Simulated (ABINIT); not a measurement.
# CaSi2 (R-3m) in ABINIT: notebook

Aim: see how the results for CaSi2 move with the level of theory and the settings. Levels: RPBE, PBE, revPBE. Tasks: band structure.

Everything below comes from runs of ABINIT 10.8.3 (patched build). Logs are shortened: lines on timing, memory, paths and dates and some standing lists are left out, and cuts for length are marked. The log counts tension as positive stress, the text compression.

### Step 1. The structure

The structure is trigonal, space group R-3m (No. 166). Conventional cell: a = 3.838 Å, b = 3.838 Å, c = 15.836 Å, α = 90.00°, β = 90.00°, γ = 120.00°. Around Ca (site symmetry -3m) lie 8 Si at 3.10 to 3.12 Å. Around Si (site symmetry 3m) lie 3 Si at 2.41 Å.

The cell is a database's computed one.

### Step 2. Band structure, RPBE

Input file run.abi:

```
ndtset 2

pp_dirpath "./"
pseudos "Ca.GGA_PBE-JTH.xml, Si.GGA_PBE-JTH.xml"

acell 10.8183235743 10.8183235743 10.8183235743
rprim
     0.3352304505     0.1935453908     0.9220416079
    -0.3352304505     0.1935453908     0.9220416079
     0.0000000000    -0.3870907816     0.9220416079
ntypat 2
znucl 20 14
natom 3
typat 1 2 2
xred
     0.0000000000     0.0000000000     0.0000000000
     0.1968395500     0.1968395500     0.1968395500
     0.8031604500     0.8031604500     0.8031604500

ecut 462.593566 eV
pawecutdg 34.0

ixc 15

occopt 3
tsmear 0.05 eV

nstep 100

iomode 3
prtwf 0
prteig 0
prtebands 0
enunit 1
prtden1 1

kptopt1 1
ngkpt1 8 8 8
nshiftk1 1
shiftk1 0.0 0.0 0.0
nband1 13
tolvrs1 1.0e-9

iscf2 -2
getden2 1
nband2 17
nbdbuf2 2
tolwfr2 1.0e-12
kptopt2 -2
ndivsm2 6
prteig2 1
kptbounds2
     0.0000000000     0.0000000000     0.0000000000
     0.5000000000     0.0000000000     0.0000000000
     0.5000000000     0.1960413618    -0.1960413618
```

Potentials or basis: JTH PAW PBE v2.0.

Launch:

```console
$ abinit run.abi > log 2>&1
```

run.abo:

```text
.Version 10.8.3 of ABINIT
 DATASET    1 : space group R-3 m (#166); Bravais hR (rhombohedral)
================================================================================
 Values of the parameters that define the memory need for DATASET  1.
     intxc =       0    ionmov =       0      iscf =      17    lmnmax =      18
     lnmax =       6     mgfft =      45  mpssoang =       3    mqgrid =    3001
     natom =       3  nloc_mem =       2    nspden =       1   nspinor =       1
    nsppol =       1      nsym =      12    n1xccc =       1    ntypat =       2
    occopt =       3   xclevel =       2
       mpw =        1541          nfft =       91125          nkpt =          65
 PAW method is used; the additional fine FFT grid is defined by:
   mgfftf=        60    nfftf =    216000
================================================================================
================================================================================

 DATASET    2 : space group R-3 m (#166); Bravais hR (rhombohedral)
================================================================================
 Values of the parameters that define the memory need for DATASET  2.
     intxc =       0    ionmov =       0      iscf =      -2    lmnmax =      18
     lnmax =       6     mgfft =      45  mpssoang =       3    mqgrid =    3001
     natom =       3  nloc_mem =       2    nspden =       1   nspinor =       1
    nsppol =       1      nsym =      12    n1xccc =       1    ntypat =       2
    occopt =       3   xclevel =       2
       mpw =        1528          nfft =       91125          nkpt =          16
 PAW method is used; the additional fine FFT grid is defined by:
   mgfftf=        60    nfftf =    216000
================================================================================
================================================================================

--------------------------------------------------------------------------------
------------- Echo of variables that govern the present computation ------------
--------------------------------------------------------------------------------
 -outvars: echo values of preprocessed input variables --------
            acell      1.0818323574E+01  1.0818323574E+01  1.0818323574E+01 Bohr
              amu      4.00780000E+01  2.80855000E+01
             ecut      1.70000000E+01 Hartree
           enunit           1
           getden1          0
           getden2          1
             iscf1         17
             iscf2         -2
                       outvar_i_n : Printing only first  50 k-points.
              ixc          15
           jdtset        1    2
                       outvar_i_n : Printing only first  50 k-points.
           kptopt1          1
           kptopt2         -2
         kptrlatt        8    0    0      0    8    0      0    0    8
          kptrlen1     5.80261038E+01
          kptrlen2     3.00000000E+01
            natom           3
            nband1         13
            nband2         17
           nbdbuf1          0
           nbdbuf2          2
           ndtset           2
           ndivsm1          0
           ndivsm2          6
            ngfft          45      45      45
          ngfftdg          60      60      60
             nkpt1         65
             nkpt2         16
            nstep         100
             nsym          12
           ntypat           2
                       prtocc : prtvol=0, do not print more k-points.
           occopt           3
        pawecutdg      3.40000000E+01 Hartree
         pawxcdev           0
        prtebands           0
           prteig1          0
           prteig2          1
            prtwf           0
            rprim      3.3523045050E-01  1.9354539080E-01  9.2204160790E-01
                      -3.3523045050E-01  1.9354539080E-01  9.2204160790E-01
                       0.0000000000E+00 -3.8709078160E-01  9.2204160790E-01
           shiftk1     0.00000000E+00  0.00000000E+00  0.00000000E+00
           shiftk2     5.00000000E-01  5.00000000E-01  5.00000000E-01
          spgroup         166
[... 270 lines left out ...]

================================================================================
 Non-SCF case, kpt    1 (  0.00000  0.00000  0.00000), residuals and eigenvalues=
  6.73E-13  6.49E-13  7.20E-13  7.45E-13  5.94E-13  9.42E-13  7.23E-13  3.72E-13
  9.86E-13  5.11E-13  9.23E-13  9.45E-13  9.16E-13  7.52E-13  4.80E-13  8.42E-13
  9.23E-13
 -1.2955E+00 -5.9623E-01 -5.9458E-01 -5.9458E-01 -1.9432E-01  6.0508E-02
  1.3199E-01  1.8095E-01  1.8095E-01  2.9022E-01  3.2639E-01  3.2639E-01
  3.2838E-01  3.2838E-01  3.7540E-01  3.9243E-01  3.9243E-01
 Non-SCF case, kpt    2 (  0.05556  0.00000  0.00000), residuals and eigenvalues=
  8.00E-13  8.34E-13  8.15E-13  6.76E-13  5.24E-13  4.51E-13  9.38E-13  7.50E-13
  6.90E-13  5.96E-13  4.80E-13  6.27E-13  5.11E-13  7.63E-13  6.53E-13  9.72E-13
  9.29E-13
[... 87 lines left out ...]
 Non-SCF case, kpt   15 (  0.50000  0.16337 -0.16337), residuals and eigenvalues=
  9.07E-13  7.37E-13  7.22E-13  6.36E-13  4.43E-13  8.18E-13  6.65E-13  8.92E-13
  6.75E-13  9.64E-13  6.00E-13  3.17E-13  8.02E-13  7.06E-13  8.49E-13  3.62E-07
  1.28E-05
 -1.2950E+00 -5.9826E-01 -5.9813E-01 -5.9528E-01 -7.2590E-02 -6.5590E-02
  5.1789E-02  1.3672E-01  1.4747E-01  2.3137E-01  3.1618E-01  3.3300E-01
  3.7379E-01  3.8283E-01  4.1380E-01  4.4410E-01  4.5310E-01
 Non-SCF case, kpt   16 (  0.50000  0.19604 -0.19604), residuals and eigenvalues=
  7.91E-13  6.93E-13  7.21E-13  7.46E-13  9.96E-13  3.30E-13  9.70E-13  8.72E-13
  6.25E-13  8.96E-13  5.62E-13  4.21E-13  9.71E-13  5.93E-13  9.58E-13  1.85E-12
  3.98E-08
 -1.2950E+00 -5.9859E-01 -5.9771E-01 -5.9532E-01 -8.1160E-02 -5.6534E-02
  5.5025E-02  1.2200E-01  1.5435E-01  2.3896E-01  3.1304E-01  3.3779E-01
  3.7085E-01  3.9043E-01  4.1087E-01  4.3120E-01  4.5288E-01

--- !ResultsGS
iteration_state: {dtset: 2, }
comment   : Summary of ground state results
lattice_vectors:
- [  3.6266315,   2.0938367,   9.9749445, ]
- [ -3.6266315,   2.0938367,   9.9749445, ]
- [  0.0000000,  -4.1876733,   9.9749445, ]
lattice_lengths: [  10.81832,   10.81832,   10.81832, ]
lattice_angles: [ 39.173,  39.173,  39.173, ] # degrees, (23, 13, 12)
lattice_volume:   4.5447287E+02
convergence: {deltae:  0.000E+00, res2:  0.000E+00, residm:  9.960E-13, diffor:  0.000E+00, }
etotal    :  -4.49946435E+01
entropy   :   0.00000000E+00
fermie    :   2.20090702E-01
cartesian_stress_tensor: null
pressure_GPa: null
xred      :
- [  0.0000E+00,   0.0000E+00,   0.0000E+00, Ca]
- [  1.9684E-01,   1.9684E-01,   1.9684E-01, Si]
- [  8.0316E-01,   8.0316E-01,   8.0316E-01, Si]
cartesian_forces: null
force_length_stats: {min: null, max: null, mean: null, }
...

 Integrated electronic density in atomic spheres:
 ------------------------------------------------
 Atom  Sphere_radius  Integrated_density
    1        1.91415          7.44743307
    2        1.90945          1.50875424
    3        1.90945          1.50875424

================================================================================

 ----iterations are completed or convergence reached----

 Mean square residual over all n,k,spin=   71.168E-14; max=  99.598E-14
 reduced coordinates (array xred) for    3 atoms
       0.000000000000      0.000000000000      0.000000000000
       0.196839550000      0.196839550000      0.196839550000
       0.803160450000      0.803160450000      0.803160450000

 cartesian coordinates (angstrom) at end:
    1      0.00000000000000     0.00000000000000     0.00000000000000
    2      0.00000000000000     0.00000000000000     3.11706053988219
    3      0.00000000000000     0.00000000000000    12.71847931926800
 length scales= 10.818323574300 10.818323574300 10.818323574300 bohr
              =  5.724810291810  5.724810291810  5.724810291810 angstroms
 Eigenvalues (   eV  ) for nkpt=  16  k points:
 kpt#   1, nband= 17, wtk=  1.00000, kpt=  0.0000  0.0000  0.0000 (reduced coord)
 -35.25347  -16.22427  -16.17942  -16.17942   -5.28776    1.64650    3.59156    4.92398
   4.92398    7.89724    8.88163    8.88163    8.93558    8.93558   10.21510   10.67843
  10.67843
 kpt#   2, nband= 17, wtk=  1.00000, kpt=  0.0556  0.0000  0.0000 (reduced coord)
 -35.25309  -16.22355  -16.18368  -16.18033   -5.24912    1.64189    3.64423    4.64188
   4.85512    8.11814    8.73809    8.74361    8.95379    9.24687   10.22585   10.59205
  10.66822
 kpt#   3, nband= 17, wtk=  1.00000, kpt=  0.1111  0.0000  0.0000 (reduced coord)
 -35.25201  -16.22157  -16.19602  -16.18313   -5.13382    1.62149    3.78965    4.02266
   4.67312    8.18723    8.57565    8.71169    9.20577    9.74647   10.19005   10.34013
  10.64075
 kpt#   4, nband= 17, wtk=  1.00000, kpt=  0.1667  0.0000  0.0000 (reduced coord)
 -35.25037  -16.21840  -16.21522  -16.18750   -4.94385    1.54756    3.34516    4.02054
   4.43006    7.82558    8.30222    8.79126    9.73128    9.89808   10.33079   10.37080
  10.60420
 kpt#   5, nband= 17, wtk=  1.00000, kpt=  0.2222  0.0000  0.0000 (reduced coord)
[... 33 lines left out ...]
   4.13792    6.12087    8.57731    8.95020    9.52320   10.44915   10.69488   11.41855
  11.64455
 kpt#  14, nband= 17, wtk=  1.00000, kpt=  0.5000  0.1307 -0.1307 (reduced coord)
 -35.23970  -16.29303  -16.25947  -16.19834   -2.33742   -1.48156    1.56067    3.86224
   3.99921    6.18237    8.68283    8.90264   10.09342   10.35203   11.18102   11.32889
  12.04528
 kpt#  15, nband= 17, wtk=  1.00000, kpt=  0.5000  0.1634 -0.1634 (reduced coord)
 -35.23950  -16.27935  -16.27604  -16.19841   -1.97527   -1.78480    1.40924    3.72045
   4.01296    6.29603    8.60381    9.06130   10.17141   10.41738   11.25999   12.08449
  12.32940
 kpt#  16, nband= 17, wtk=  1.00000, kpt=  0.5000  0.1960 -0.1960 (reduced coord)
 -35.23967  -16.28858  -16.26457  -16.19949   -2.20847   -1.53837    1.49732    3.31984
   4.19997    6.50231    8.51824    9.19169   10.09132   10.62416   11.18037   11.73345
  12.32353

== END DATASET(S) ==============================================================
================================================================================

 -outvars: echo values of variables after computation  --------
            acell      1.0818323574E+01  1.0818323574E+01  1.0818323574E+01 Bohr
           etotal1    -4.4994643481E+01
            fcart1    -0.0000000000E+00 -0.0000000000E+00 -0.0000000000E+00
                       1.8452882864E-19  5.2554441362E-19  1.9980426029E-03
                      -1.8452882864E-19 -5.2554441362E-19 -1.9980426029E-03
            rprim      3.3523045050E-01  1.9354539080E-01  9.2204160790E-01
                      -3.3523045050E-01  1.9354539080E-01  9.2204160790E-01
                       0.0000000000E+00 -3.8709078160E-01  9.2204160790E-01
           strten1    -5.3748560199E-05 -5.3748559369E-05 -5.7063152898E-05
                       0.0000000000E+00  0.0000000000E+00  0.0000000000E+00
           xangst      0.0000000000E+00  0.0000000000E+00  0.0000000000E+00
                       2.4822405805E-17  8.6525544389E-17  3.1170605399E+00
                       2.4151048510E-16  8.9725872587E-17  1.2718479319E+01
             xred      0.0000000000E+00  0.0000000000E+00  0.0000000000E+00
                       1.9683955000E-01  1.9683955000E-01  1.9683955000E-01
                       8.0316045000E-01  8.0316045000E-01  8.0316045000E-01
 Calculation completed.
```

It took 2.2 min on 1 thread of Arm Neoverse V2, shared host; peak memory 0.19 GiB.

Results:

| Quantity | Value |
| --- | --- |
| Free energy | -1224.3666 eV |
| Largest force | 0.103 eV/Å |
| Band gap on the k mesh | none (metal or under the smearing width) |
| Valence electrons inside the program's atomic spheres | Ca 7.45; Si 1.51 |

Forces in eV/Å, atoms in the order of the input:
```
Ca   0.000  0.000  0.000
Si   0.000  0.000  0.103
Si   0.000  0.000 -0.103
```

Levels at the corners of the path, in eV from the Fermi level:
| point | band 6 | band 7 | band 8 | band 9 | band 10 | band 11 | band 12 | band 13 |
| --- | --- | --- | --- | --- | --- | --- | --- | --- |
| Γ | -4.34 | -2.40 | -1.06 | -1.06 | 1.91 | 2.89 | 2.89 | 2.95 |
| L | -7.26 | -2.52 | -2.51 | -1.81 | 0.00 | 0.76 | 3.53 | 3.98 |
| B1 | -7.53 | -4.49 | -2.67 | -1.79 | 0.51 | 2.53 | 3.20 | 4.10 |

Caveat: the cutoff is too short for stress, so the log's stress isn't used; the PAW data sets were made with another functional, which shifts forces and pressure a little.

### Step 3. Band structure, PBE

run.abi, as its differences from that of step 2:

```diff
@@ -1,3 +1,5 @@
+# Datasets: ground state, then fixed potential
 ndtset 2
 
+# Pseudopotentials
 pp_dirpath "./"
@@ -5,2 +7,3 @@
 
+# Structure
 acell 10.8183235743 10.8183235743 10.8183235743
@@ -14,12 +17,15 @@
 typat 1 2 2
-xred
+xcart
      0.0000000000     0.0000000000     0.0000000000
-     0.1968395500     0.1968395500     0.1968395500
-     0.8031604500     0.8031604500     0.8031604500
+     0.0000000000     0.0000000000     5.8903907385
+     0.0000000000     0.0000000000    24.0344426525
 
-ecut 462.593566 eV
+# Plane-wave basis
+ecut 17.0
 pawecutdg 34.0
 
-ixc 15
+# Exchange and correlation
+ixc 11
 
+# Bands and occupations
 occopt 3
@@ -27,4 +33,6 @@
 
+# SCF cycle
 nstep 100
 
+# Output
 iomode 3
@@ -36,2 +44,3 @@
 
+# Dataset 1
 kptopt1 1
@@ -43,2 +52,3 @@
 
+# Dataset 2: bands along G-L-B1
 iscf2 -2
@@ -49,3 +59,3 @@
 kptopt2 -2
-ndivsm2 6
+ndivsm2 8
 prteig2 1
```

Potentials or basis: JTH PAW PBE v2.0.

Launch:

```console
$ abinit run.abi > log 2>&1
```

Wall time 2.6 min (1 thread of Arm Neoverse V2, shared host); peak memory 0.19 GiB.

Results (log left out):

```
Free energy                                           : -1226.1363 eV
Largest force                                         : 0.098 eV/Å
Band gap on the k mesh                                : none (metal or under the smearing width)
Valence electrons inside the program's atomic spheres : Ca 7.44; Si 1.52
```

Forces on the atoms (eV/Å):
```
Ca   0.000  0.000  0.000
Si   0.000  0.000  0.098
Si   0.000  0.000 -0.098
```

Levels at the corners of the path, in eV from the Fermi level:
| point | band 7 | band 8 | band 9 | band 10 | band 11 | band 12 |
| --- | --- | --- | --- | --- | --- | --- |
| Γ | -2.39 | -1.02 | -1.02 | 1.90 | 2.93 | 2.93 |
| L | -2.48 | -2.46 | -1.78 | -0.02 | 0.77 | 3.56 |
| B1 | -4.46 | -2.63 | -1.74 | 0.52 | 2.51 | 3.21 |

Caveat: the cutoff is too short for stress, so the log's stress isn't used.

### Step 4. Band structure, revPBE

Input file run.abi:

```
ndtset 2

pp_dirpath "./"
pseudos "Ca.GGA_PBE-JTH.xml, Si.GGA_PBE-JTH.xml"

acell 3*1.0 Angstrom
rprim
     1.9191307342     1.1080106460     5.2785132902
    -1.9191307342     1.1080106460     5.2785132902
     0.0000000000    -2.2160212920     5.2785132902
ntypat 2
znucl 20 14
natom 3
typat 1 2 2
xred
     0.0000000000     0.0000000000     0.0000000000
     0.1968395500     0.1968395500     0.1968395500
     0.8031604500     0.8031604500     0.8031604500

ecut 17.0
pawecutdg 34.0

ixc 14

occopt 3
tsmear 0.00183747

nstep 100

iomode 3
prtwf 0
prteig 0
prtebands 0
prtden1 1

kptopt1 1
ngkpt1 8 8 8
nshiftk1 1
shiftk1 0.0 0.0 0.0
nband1 13
tolvrs1 1.0e-9

iscf2 -2
getden2 1
nband2 17
nbdbuf2 2
tolwfr2 1.0e-12
kptopt2 -2
ndivsm2 6
prteig2 1
kptbounds2
     0.0000000000     0.0000000000     0.0000000000
     0.5000000000     0.0000000000     0.0000000000
     0.5000000000     0.1960413618    -0.1960413618
```

Launch:

```console
$ abinit run.abi > log 2>&1
```

Run time: 2.4 min. Hardware: 1 thread of Arm Neoverse V2, shared host; peak memory 0.19 GiB.

The run converged. Its results:

```
Free energy                                           : -1224.0376 eV
Largest force                                         : 0.101 eV/Å
Band gap on the k mesh                                : none (metal or under the smearing width)
Valence electrons inside the program's atomic spheres : Ca 7.45; Si 1.51
```

Forces in eV/Å, atoms in the order of the input:
```
Ca   0.000  0.000  0.000
Si   0.000  0.000  0.101
Si   0.000  0.000 -0.101
```

Levels at the corners of the path, in eV from the Fermi level:
```csv
point,band 6,band 7,band 8,band 9,band 10,band 11,band 12,band 13
Γ,-4.33,-2.40,-1.05,-1.05,1.91,2.90,2.90,2.94
L,-7.25,-2.51,-2.49,-1.81,-0.01,0.76,3.54,3.99
B1,-7.52,-4.48,-2.66,-1.78,0.51,2.53,3.20,4.10
```

Caveat: the cutoff is too short for stress, so the log's stress isn't used; the PAW data sets were made with another functional, which shifts forces and pressure a little.

### Step 5. Summary

```tsv
level	gap on the mesh (eV)	largest force (eV/Å)
RPBE	none	0.10
PBE	none	0.10
revPBE	none	0.10
```

Alike in all rows: task band structure; potentials or basis JTH PAW PBE v2.0; no spin polarisation; cell as given; k mesh 8 × 8 × 8; cutoff (eV) 463; smearing fermi-dirac 0.05 eV.

Every run on the cell as given and a fine mesh finds a metal.

Caveats: the PAW data sets were made with another functional, which shifts forces and pressure a little (some runs).

Absolute energies hang on the potentials; compare differences alone.
